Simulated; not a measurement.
Run, K2PtCl6

The input, for the program (plane waves, PAW):

```yaml
crystal:
  lattice:
    - [0.0, 4.8445128, 4.8445128]
    - [4.8445128, 0.0, 4.8445128]
    - [4.8445128, 4.8445128, 0.0]
  atoms:
    - { symbol: K, position: [0.25, 0.25, 0.25] }
    - { symbol: K, position: [0.75, 0.75, 0.75] }
    - { symbol: Pt, position: [0.0, 0.0, 0.0] }
    - { symbol: Cl, position: [0.76082, 0.23918, 0.23918] }
    - { symbol: Cl, position: [0.23918, 0.76082, 0.23918] }
    - { symbol: Cl, position: [0.23918, 0.76082, 0.76082] }
    - { symbol: Cl, position: [0.76082, 0.23918, 0.76082] }
    - { symbol: Cl, position: [0.23918, 0.23918, 0.76082] }
    - { symbol: Cl, position: [0.76082, 0.76082, 0.23918] }
  symmetry: { tolerance: 0.0003 }
kpoints:
  mp_grid: { grid: [5, 5, 5], shift: [0, 0, 0] }
  band_path:
    path:
      - [0.0, 0.0, 0.0]
      - [0.5, 0.0, 0.5]
      - [0.625, 0.25, 0.625]
      - [0.375, 0.375, 0.75]
      - [0.0, 0.0, 0.0]
      - [0.5, 0.5, 0.5]
      - [0.5, 0.25, 0.75]
      - [0.5, 0.0, 0.5]
    npoints: 8
magnetization:
  spin_polarized: false
scf:
  occupations: { method: fermi_dirac }
  lower_state_search: "off"
  max_iter: 200
hamiltonian:
  pseudopotentials: { kind: paw }
  xc: r2scan
basis:
  ecutwfc: 500
  fft_grid_basis: typed
output:
  forces: true
  stress: true
  eigenvalues: true
  bader: true
  populations: true
  elf: true
  write_potential: true
  volumetric_format: npy
  dos:
    e_range: [-12, 8]
    de: 0.05
    projected: { site_lists: { Cl: [Cl], K: [K], Pt: [Pt] } }
checkpoint:
  read: saved_state
```

The saved state is an earlier solution for the same cell, perhaps on another mesh. 

Output (shortened):

```
SCF iter   1: F=-22135.9743 eV  Δρ=7.32e-4  dr2=6.85e-4  dr2_τ=3.00e-4
SCF iter   2: F=-22135.9748 eV  Δρ=3.87e-4  dr2=1.13e-4  dr2_τ=1.01e-4
SCF iter   3: F=-22135.9748 eV  Δρ=1.73e-4  dr2=3.08e-5  dr2_τ=1.98e-5
SCF iter   4: F=-22135.9747 eV  Δρ=3.63e-5  dr2=2.83e-6  dr2_τ=6.19e-7
SCF iter   5: F=-22135.9747 eV  Δρ=9.35e-6  dr2=1.93e-7  dr2_τ=4.61e-8
SCF iter   6: F=-22135.9747 eV  Δρ=3.33e-6  dr2=1.03e-8  dr2_τ=5.62e-9
Free energy (F): -22135.9747 eV
Harris-Foulkes:  -22135.9747 eV  (|F-HF|=2.16e-8)
Internal energy: -22135.9747 eV  (E = F + TS)
E sigma→0 (E₀):  -22135.9747 eV
Entropy (-TS):    0.0000 eV (-0.003 meV/atom)
Fermi energy:    4.1064 eV
--- Per-component energies (eV) ---
  E_band       = -813.7908
  E_kinetic    = 2108.6312
  E_local      = -6287.3681  (includes V_loc(G=0)·N_el)
  E_nonlocal   = 395.6952
  E_hartree    = 2358.9760
  E_xc         = -1142.6193
  E_vxc        = -1517.6394  (∫ρ·V_xc dr)
  E_paw        = -15052.9254  (= ΣΔE_a)
  E_vpaw       = -317.0918  (= ΣTr[D̂ρ^β])
  E_aug_tail   = 0.0004  (compensation charges beyond the density's cutoff)
  E_vtau       = 86.0301  (kinetic-family band-sum trace: ∫τ·v_τ [+ j·A + Jᵃ·Aᵃ] dr)
  E_ewald      = -4514.9225
  E_core_change = -1.4423  (= ΣΔE_core)
  E_smearing   =  0.0000  (= −TS)
--- Forces (eV/Å), atoms counted from 1 ---
  atom   1  K      0.0000     0.0000     0.0000
  atom   2  K      0.0000     0.0000     0.0000
  atom   3  Pt     0.0000     0.0000     0.0000
  atom   4  Cl     0.1495     0.0000     0.0000
  atom   5  Cl     0.0000     0.1495     0.0000
  atom   6  Cl    -0.1495     0.0000     0.0000
  atom   7  Cl     0.0000    -0.1495     0.0000
  atom   8  Cl     0.0000     0.0000     0.1495
  atom   9  Cl     0.0000     0.0000    -0.1495
--- Stress (GPa, compression-positive) ---
        1.0728       0.0000       0.0000
        0.0000       1.0728       0.0000
        0.0000       0.0000       1.0728
  P = ⅓ Tr σ = 1.0728 GPa (10.728 kbar)
--- Bader charges: 9 sites ---
  site symbol  charge [e]  shift [e]
     0      K      0.8867     0.0000
     1      K      0.8867     0.0000
     2     Pt      1.0719     0.0115
     3     Cl     -0.4742     0.0019
     4     Cl     -0.4742     0.0019
     5     Cl     -0.4742     0.0019
     6     Cl     -0.4742     0.0019
     7     Cl     -0.4742     0.0019
     8     Cl     -0.4742     0.0019
```

Origin: a database entry at a rescaled volume.

Cost: the run behind this (9 atoms in its input) needed 57 s of wall time on one thread (processor not recorded). The program was a development build.
